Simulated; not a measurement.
# SiO2: rattled cells, part 2 of 2

The task, for SiO2: see what random moves of the atoms cost.

DFT LDA, scalar-relativistic, plane waves, PAW. Earlier steps stand in the parts before.

### Step 9. Point rms move = 0.054 Å

Contents of input.yaml:

```yaml
crystal:
  lattice:
    - [-2.2558455824, 2.3593663721, 3.5913008538]
    - [2.2180350115, -2.5361527875, 3.6794246796]
    - [2.2827875579, 2.563094763, -3.7034001566]
  atoms:
    - { symbol: Si, position: [0.003854563, 0.01411413, 0.0118923873] }
    - { symbol: Si, position: [0.7571022055, 0.2507594097, 0.5066080261] }
    - { symbol: O, position: [1.0064713155, 0.6258515803, 0.8716755206] }
    - { symbol: O, position: [0.369923552, 0.2368822379, 0.3771627108] }
    - { symbol: O, position: [0.7517548673, 0.1267331759, 0.1233665678] }
    - { symbol: O, position: [0.8608934968, -0.0043405337, 0.6092947874] }
basis:
  ecutwfc: 420
kpoints:
  mp_grid: { grid: [8, 8, 8] }
hamiltonian:
  xc: lda
scf:
  occupations: { method: gaussian, width: 0.05 }
output:
  forces: true
  stress: true
  eigenvalues: true
```

The run is started by

```sh
$ dft run input.yaml --threads 2 --pin off --max-ram 5120MiB --backend cpu --events-out ev --progress --plain --runs-dir out
```

The program printed (excerpt; [...] marks lines left out):

```text
[...]
SCF converged after 7 iterations
Free energy (F): -3444.736129 eV
[...]
E sigma→0 (E₀):  -3444.736129 eV
Fermi energy:    4.235362 eV
[...]
--- Forces (eV/Å), atoms counted from 1 ---
  atom   1  Si    -3.89291363    -1.92094902     1.91961184
  atom   2  Si    -1.19132547    -1.28069893    -1.71479510
  atom   3  O      1.24595019     0.26152484     1.03875708
  atom   4  O      0.87018716     1.76522569     2.13658122
  atom   5  O      2.44580783    -1.07954774    -2.25051948
  atom   6  O      0.52229380     2.25449069    -1.12958625
[...]
--- Stress (GPa, compression-positive) ---
       13.676689      -1.994076       3.033244
       -1.994076      -1.290559      10.601401
        3.033246      10.601402       6.294116
  P = ⅓ Tr σ = 6.2267 GPa (62.267 kbar)
--- Band table (eV; the first three rows and the last of 260) ---
  k-point 0: bands = ["-17.9442", "-15.7684", "-15.5804", "-15.1365", "-7.6056", "-4.2496", "-4.1757", "-3.7804", "-1.4717", "-0.9879", "-0.3483", "-0.1005", "0.0223", "0.2620", "1.0728", "1.3298", "7.1409", "9.8398", "12.1987", "12.5358", "12.8870"]
[...]
```

It took 39 s on 2 threads of Intel Xeon at 2.50GHz (Skylake/Cascade Lake), shared host; peak memory 0.62 GiB.

### Step 10. At rms move = 0.306 Å

Contents of input.yaml:

```yaml
crystal:
  lattice:
    - [-2.37405, 2.37405, 3.744]
    - [2.37405, -2.37405, 3.744]
    - [2.37405, 2.37405, -3.744]
  atoms:
    - { symbol: Si, position: [-0.0115596692, -0.039567871, 0.0055010515] }
    - { symbol: Si, position: [0.786050846, 0.2818974997, 0.5545978389] }
    - { symbol: O, position: [1.0027200387, 0.6474411957, 0.9228367125] }
    - { symbol: O, position: [0.3641757197, 0.3359592425, 0.3490566934] }
    - { symbol: O, position: [0.7768252355, 0.1171024871, 0.1141855045] }
    - { symbol: O, position: [0.8317878294, -0.0928325541, 0.5538221991] }
basis:
  ecutwfc: 420
kpoints:
  mp_grid: { grid: [8, 8, 8] }
hamiltonian:
  xc: lda
scf:
  occupations: { method: gaussian, width: 0.05 }
output:
  forces: true
  stress: true
  eigenvalues: true
```

The run is started by

```sh
$ dft run input.yaml --threads 2 --pin off --max-ram 5120MiB --backend cpu --events-out ev --progress --plain --runs-dir out
```

The program printed (excerpt; [...] marks lines left out):

```text
Warning: RAYON_NUM_THREADS=2 ignored (pool sized by the plan → 2); use --threads N
[...]
[... 4 set-up lines as earlier in the session ...]
[...]
Crystal: 6 atoms, lattice volume = 84.406 Å³
Basis set: ecut = 420 eV, 1637 PW (Γ)
Bands: 22, of which v1, the nominal top of the filled ones, is band 16 counted from 1 (15 counted from 0)
[... 2 set-up lines as earlier in the session ...]
k-points: 260 of 512 (time reversal used)
[...]
SCF iter   1: F=—  HF=-3439.655168 eV  |F-HF|=—  |Δ(HF+E_count)|=         —  Δρ=1.27e-2  dr2=1.24e-1  ethr=1.77e-3  ⟨swp⟩=6.8  Hψ=35244  notcnv=0
[...]
SCF converged after 8 iterations
Free energy (F): -3439.621955 eV
[...]
E sigma→0 (E₀):  -3439.621955 eV
Fermi energy:    3.661021 eV
[...]
--- Forces (eV/Å), atoms counted from 1 ---
  atom   1  Si     2.98584933    -3.28765003    16.81598942
  atom   2  Si    -5.49407342    -4.22989441    -4.29516231
  atom   3  O     -8.67077254     6.94895180    -6.40393036
  atom   4  O     -3.19299211     3.22621126    -1.92296143
  atom   5  O     10.77633589    -2.12434793    -6.18165435
  atom   6  O      3.59574569    -0.53335180     1.98768532
[...]
--- Stress (GPa, compression-positive) ---
       21.368688     -17.649958       4.482877
      -17.649940     -13.748531       2.225067
        4.482876       2.225068      -3.232943
  P = ⅓ Tr σ = 1.4624 GPa (14.624 kbar)
--- Band table (eV; the first three rows and the last of 260) ---
  k-point 0: bands = ["-19.2637", "-16.5903", "-14.4590", "-13.8086", "-7.9409", "-4.7965", "-4.0427", "-3.7805", "-1.8118", "-1.3183", "-0.6287", "-0.1922", "0.0529", "0.6877", "1.2596", "1.8045", "5.3363", "8.3456", "9.3840", "10.3446", "11.5421"]
[...]
```

It took 44 s on 2 threads of Intel Xeon at 2.50GHz (Skylake/Cascade Lake), shared host; peak memory 0.64 GiB.

### Step 11. At rms move = 0.433 Å

Contents of input.yaml:

```yaml
crystal:
  lattice:
    - [-2.0988938322, 2.1824730065, 3.4801647698]
    - [2.256596514, -2.2315100077, 3.6112572763]
    - [2.3894573427, 2.5220735182, -3.511258865]
  atoms:
    - { symbol: Si, position: [0.1018815265, 0.063084855, 0.0940587396] }
    - { symbol: Si, position: [0.7609349809, 0.1956680425, 0.4750670818] }
    - { symbol: O, position: [0.9574638288, 0.6987132323, 0.9684240619] }
    - { symbol: O, position: [0.3782685085, 0.1526630467, 0.2394724985] }
    - { symbol: O, position: [0.6886385456, 0.1334547859, 0.1543411283] }
    - { symbol: O, position: [0.8628126096, 0.0064160376, 0.5686364899] }
basis:
  ecutwfc: 420
kpoints:
  mp_grid: { grid: [8, 8, 8] }
hamiltonian:
  xc: lda
scf:
  occupations: { method: gaussian, width: 0.05 }
output:
  forces: true
  stress: true
  eigenvalues: true
  write_density: true
  write_potential: true
  elf: true
  volumetric_format: npy
```

The run is started by

```sh
$ dft run input.yaml --threads 2 --pin off --max-ram 5120MiB --backend cpu --events-out ev --progress --plain --runs-dir out
```

The program printed (excerpt; [...] marks lines left out):

```text
[...]
SCF converged after 9 iterations
Free energy (F): -3412.498743 eV
[...]
E sigma→0 (E₀):  -3412.498743 eV
Fermi energy:    4.688869 eV
[...]
--- Forces (eV/Å), atoms counted from 1 ---
  atom   1  Si    -0.58325312   -63.16091987   -62.89268364
  atom   2  Si    33.59633884   -17.47653554    21.43735321
  atom   3  O     -4.75990860    -0.24484439    -0.58784682
  atom   4  O      7.35460985    49.63099650    46.53428799
  atom   5  O    -19.97868331   -12.29071883    26.58931222
  atom   6  O    -15.62895526    43.54169671   -31.08058263
[...]
--- Stress (GPa, compression-positive) ---
       40.035773     -30.364424     -19.944670
      -30.364411     212.637081      34.629895
      -19.944664      34.629892     175.335438
  P = ⅓ Tr σ = 142.6694 GPa (1426.694 kbar)
--- Band table (eV; the first three rows and the last of 260) ---
  k-point 0: bands = ["-20.5082", "-16.6043", "-15.3463", "-13.3358", "-7.7094", "-5.5394", "-5.0478", "-2.7663", "-1.7388", "-0.9051", "-0.3666", "0.0944", "0.5805", "1.6193", "2.2075", "3.2217", "5.9851", "8.6219", "10.5186", "11.9311", "12.7088", "13.2054"]
[...]
```

It took 56 s on 2 threads of Intel Xeon at 2.50GHz (Skylake/Cascade Lake), shared host; peak memory 0.62 GiB.

Density in a lattice plane of the grid's cell (edges 4.61 and 4.94 Å, at 0.133 of the third edge), which holds O.

Ten even steps from '0' (0.01 e/Å³) to '9' (8.17 e/Å³):
```
0000000000000000000000
0000000000000000000000
0000000000000000000000
0000000000000000000000
1000000000000000000111
1000000000000000001232
1000000000000000013443
1000000000000000123432
0000000000000000122221
0000000000000000011100
0000000000000000000000
0000000001111000000000
0000000123321100011100
0000002466642112332100
0000014898631125653100
0000036997411258863100
0000136763111479742100
0000123321012577521000
0000011100012343210000
0000000000001111000000
```
Columns run along the first of these edges and rows up along the second, over one cell in 22 and 20 even steps from the bottom left corner. Atoms in the plane (fractional): O at (0.38, 0.24), O at (0.69, 0.15).

ELF in the same plane.

Ten even steps from '0' (0.00) to '9' (0.89):
```
4322221002689987533334
5421000002677653111245
7642100001454210012467
7754200000110000124678
8765200000000001357888
8875200000000014688888
9864100000000136899999
9752000000000147999999
7421000000001136777888
3210000112222223344555
2111112345554310111122
2222235777788620001233
4332358988899621456664
5432479976898436899865
6521479744785379888876
7411378646852686567888
6201488878525864478888
3111599985248876788887
2102699851279999988774
2112566311499999876543
```
Columns run along the first of these edges and rows up along the second, over one cell in 22 and 20 even steps from the bottom left corner. Atoms in the plane (fractional): O at (0.38, 0.24), O at (0.69, 0.15).

Both are smooth fields of the valence electrons: close to the nuclei they are not physical.

Maxima of ELF outside the ion cores: 0.91 on the O–Si line, 0.6 Å from O; 0.89 beside O, off the lines to its neighbours, 0.6 Å from O; 0.81 on the Si–O line, 0.9 Å from Si.

### Step 12. At rms move = 0.049 Å

Contents of input.yaml:

```yaml
crystal:
  lattice:
    - [-2.4213113393, 2.3534088223, 3.7180336109]
    - [2.3704963825, -2.3936879941, 3.711352927]
    - [2.3989001254, 2.3712767802, -3.7435744143]
  atoms:
    - { symbol: Si, position: [-0.0044218841, -0.0063603092, -0.0051667836] }
    - { symbol: Si, position: [0.7604706125, 0.2496145186, 0.5145325957] }
    - { symbol: O, position: [0.9899193289, 0.6243204495, 0.8731293771] }
    - { symbol: O, position: [0.3639636976, 0.2398411439, 0.3578818311] }
    - { symbol: O, position: [0.7598090216, 0.1364229881, 0.130519604] }
    - { symbol: O, position: [0.8802592235, 0.0061612091, 0.6291033756] }
basis:
  ecutwfc: 420
kpoints:
  mp_grid: { grid: [8, 8, 8] }
hamiltonian:
  xc: lda
scf:
  occupations: { method: gaussian, width: 0.05 }
output:
  forces: true
  stress: true
  eigenvalues: true
```

The run is started by

```sh
$ dft run input.yaml --threads 2 --pin off --max-ram 5120MiB --backend cpu --events-out ev --progress --plain --runs-dir out
```

The program printed (excerpt; [...] marks lines left out):

```text
[...]
SCF converged after 7 iterations
Free energy (F): -3445.076743 eV
[...]
E sigma→0 (E₀):  -3445.076743 eV
Fermi energy:    3.899471 eV
[...]
--- Forces (eV/Å), atoms counted from 1 ---
  atom   1  Si     0.44891184    -0.88217567    -0.02190053
  atom   2  Si    -1.13022121    -3.67589165     0.58994013
  atom   3  O      0.40625058     0.38324148     0.31130322
  atom   4  O     -0.20512222     2.53368741     1.69708100
  atom   5  O      1.01883671     0.54715876    -1.31413958
  atom   6  O     -0.53865933     1.09396797    -1.26227580
[...]
--- Stress (GPa, compression-positive) ---
        0.813628       0.265793       8.170583
        0.265794       2.077546       0.534066
        8.170584       0.534067      -0.266557
  P = ⅓ Tr σ = 0.8749 GPa (8.749 kbar)
--- Band table (eV; the first three rows and the last of 260) ---
  k-point 0: bands = ["-18.0946", "-16.1604", "-15.7590", "-15.4119", "-7.9909", "-4.5894", "-4.4665", "-4.0502", "-1.6498", "-1.2340", "-0.6614", "-0.4982", "-0.4063", "-0.0140", "0.8795", "1.0377", "6.7612", "9.4232", "11.8481", "12.0217", "12.1959"]
[...]
```

It took 40 s on 2 threads of Intel Xeon at 2.50GHz (Skylake/Cascade Lake), shared host; peak memory 0.64 GiB.

### Step 13. All points together

Collected from the runs (energy zero: the undisturbed cell):

```
rms move (Å)  ΔE (meV/atom)  largest force (eV/Å)  shortest distance (Å)  pressure (GPa)  gap on the mesh (eV)
       0.000            0.0                  0.29                   1.62            -2.9                  5.82
       0.047           39.1                  3.37                   1.56             0.9                  5.78
       0.049           41.2                  3.89                   1.56             0.9                  5.72
       0.054           97.9                  4.75                   1.52             6.2                  5.81
       0.108          330.5                 14.88                   1.40             1.2                  5.12
       0.248         1361.1                 27.20                   1.30            27.4                  3.37
       0.306          950.3                 17.39                   1.39             1.5                  3.35
       0.433         1650.9                 15.70                   1.47            10.7                  0.14
       0.433         5470.8                 89.14                   1.09           142.7                  2.59
```

### Step 14. What came out

The summary covers parts 1 to 2.

```
      quantity                                      value
costliest cell  5470.8 meV/atom at an rms move of 0.433 Å
```

What this shows: The cost runs from 39.1 to 5470.8 meV/atom. Energy over the square of the rms move lies between 8.8 and 33.2 eV/Å² per atom; a harmonic solid under isotropic random moves would keep it roughly constant, while strain and close contacts change it. The gap on the mesh stays between 0.14 and 5.82 eV. 
